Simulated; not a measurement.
This script for a relaxation of the ions of GdIn, space group Pm-3m with the program through its Python package holds a mistake.

`relax.py`
```python
"""Ionic relaxation of GdIn."""

import dft
from ase import Atoms
from ase.data import atomic_numbers
from ase.neighborlist import neighbor_list
import numpy as np
import spglib

crystal = (
    dft.Lattice.cubic(3.83)
    .space_group(221)
    .atom("Gd", [0.0, 0.0, 0.0])
    .atom("In", [0.5, 0.5, 0.5])
    .moments(Gd=4.9)
)

base = crystal.calculation()
base = base.functional(dft.Functional.LDA)
base = base.pseudopotentials("paw")
base = base.basis(420)
base = base.kpoints(4, 4, 4, center="gamma")
base = base.occupations("gaussian")
base = base.spin(dft.SpinTreatment.COLLINEAR)
base = base.relax(max_steps=30, fix_cell=["abc"], random_displacement=True, displacement_amplitude=0.1, displacement_seed=132)
steps = []


def collect(event):
    if event["event"] == "relax_step":
        steps.append(event["data"])


result = base.session().plan().execute(on_event=collect)
rep = result.report
for s in steps:
    flag = "" if s["accepted"] else "  (rejected)"
    print("step %2d  E = %.5f eV  largest force component = %.4f eV/A%s" % (s["step"], s["lagrangian_ev"], s["allowed_force_max_ev_ang"], flag))

first, last = steps[0], steps[-1]
symbols = [site.symbol for site in result.lattice.sites]
print(f"energy gained {first['lagrangian_ev'] - last['lagrangian_ev']:.4f} eV in {len(steps) - 1} steps")

fractions = [site.position_frac for site in result.lattice.sites]
numbers = [atomic_numbers[s] for s in symbols]
for tolerance in (1e-3, 1e-2, 1e-1):
    print(f"space group at {tolerance} A:", spglib.get_spacegroup((result.lattice.cell_ang, fractions, numbers), symprec=tolerance))

final = Atoms(symbols, positions=last["positions_ang"], cell=result.lattice.cell_ang, pbc=True)
i, j, d = neighbor_list("ijd", final, 4.5)
print("neighbours within 1.1 times the shortest distance of each atom (A)")
for atom in range(len(final)):
    near = [m for m in np.argsort(d) if i[m] == atom]
    shell = [m for m in near if d[m] < 1.1 * d[near[0]]]
    print(f"{symbols[atom]}{atom} ({len(shell)}):", ", ".join(f"{symbols[j[m]]} {d[m]:.3f}" for m in shell))

n_atoms = len(rep["lattice"]["sites"])
print("F =", round(rep["free_energy_ev"], 4), "eV for", n_atoms, "atoms")
print("E(sigma -> 0) =", round(rep["energy_sigma0_ev"], 4), "eV, TS =", round(rep["entropy_ts_ev"], 5), "eV")
print("closed by", rep["closed_by"], "after", rep["n_iterations"], "iterations")
```

`python relax.py` gives:
```text
Traceback (most recent call last):
  File "relax.py", line 25, in <module>
    base = base.relax(max_steps=30, fix_cell=["abc"], random_displacement=True, displacement_amplitude=0.1, displacement_seed=132)
  ...
dft.errors.InputError: .relax(fix_cell[0]='abc'): not one of a, b, c, alpha, beta, gamma, b/a, c/a, c/b, volume, angles, shape  [relax.cell.fix[]]
```
(Library frames cut from the traceback.)

What is wrong, and how is it mended?

The fault: unknown cell word. Mended:

```diff
--- before
+++ after
@@ -24,3 +24,3 @@
 base = base.spin(dft.SpinTreatment.COLLINEAR)
-base = base.relax(max_steps=30, fix_cell=["abc"], random_displacement=True, displacement_amplitude=0.1, displacement_seed=132)
+base = base.relax(max_steps=30, random_displacement=True, displacement_amplitude=0.1, displacement_seed=132)
 steps = []
```

With that change:

```console
$ python relax.py
DeckWarning: where an SCF of this run starts from atoms to list the orders of its open shells, Gd (site 0, from 0) starts with 6.64 μB on its 4f shell, in the place of the 4.90 μB that the deck gives it: an open f shell starts with all that it can hold by Hund's first rule. To start from spheres of the given moment, type scf.initial_density.shell_occupations: []
step  1  E = -14584.99296 eV  largest force component = 0.4321 eV/A
step  2  E = -14585.03836 eV  largest force component = 0.0120 eV/A
step  3  E = -14585.03836 eV  largest force component = 0.0115 eV/A
step  4  E = -14585.03839 eV  largest force component = 0.0002 eV/A
energy gained 0.0454 eV in 3 steps
space group at 0.001 A: Pm-3m (221)
space group at 0.01 A: Pm-3m (221)
space group at 0.1 A: Pm-3m (221)
neighbours within 1.1 times the shortest distance of each atom (A)
Gd0 (8): In 3.317, In 3.317, In 3.317, In 3.317, In 3.317, In 3.317, In 3.317, In 3.317
In1 (8): Gd 3.317, Gd 3.317, Gd 3.317, Gd 3.317, Gd 3.317, Gd 3.317, Gd 3.317, Gd 3.317
F = -14585.0384 eV for 2 atoms
E(sigma -> 0) = -14585.033 eV, TS = 0.01083 eV
closed by deck_thresholds after 7 iterations
```
(Warnings from the package without file and line.)

Caveats:
- Absolute energies stand on the zero of these potentials, so only differences at equal settings mean something. A total without «per atom» is that of the cell as typed.
- Open f shells: without a Hubbard U, without spin-orbit coupling; the state reached hangs on the start and needn't be the lowest.
- For a metal this k-point mesh is coarse: on a finer one energies can move by several to tens of meV an atom and pressures by half a GPa or more, differences at one mesh by less.
- Energies along a relaxation are free energies. A last row that repeats the one before re-solves the same geometry more tightly.
- The first row is the displaced cell, and groups found at tight tolerances show what the force threshold leaves of the kick.
- The starting cell is as deposited in a crystallographic database; the results hold for this polymorph, which needn't be the stable one.
- Wall time of the script: 31 s on 1 thread of Arm Neoverse V1 (shared host), peak memory 0.5 GiB.

(Lines on the test bed's own set-up are left out of the output.)
